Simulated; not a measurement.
**MnPt: single point with PBE**

Crystal: MnPt.

```
Pt Mn
1.0
     2.83000    0.00000    0.00000
     0.00000    2.83000    0.00000
     0.00000    0.00000    3.66000
Pt Mn
1 1
Direct
  0.50000 0.50000 0.50000
  0.00000 0.00000 0.00000
```

```json
{
 "Program": "unnamed code",
 "Task": "single point",
 "Functional": "PBE",
 "Potentials or basis": "built-in PAW",
 "Cutoff": "420 eV (not typed: the program's choice for these potentials)",
 "k mesh": "8 × 8 × 6",
 "Occupations": "fermi-dirac, width 0.05 eV",
 "Spin": "collinear spin, ferromagnetic start",
 "Starting moments": "[0.0, 1.0] μB",
 "Fixed moment": "1 μB"
}
```

The pressure is -17.0 GPa. The net moment is 1.00 μB per cell, the absolute moment is 1.37 μB per cell and the site moments are Pt -0.13; Mn +1.15 μB.

Stress tensor (GPa, compression positive):
```
-21.35   0.00   0.00
  0.00 -21.35   0.00
  0.00   0.00  -8.36
```

Run time: 3.7 s on 2 threads of Arm Neoverse V1, on a shared host, peak memory 0.33 GiB.

Caveat: the total moment is fixed, so each spin has its own Fermi level; the thresholds are loose for stress. The run has no spin-orbit coupling, so splittings on Pt are missing.
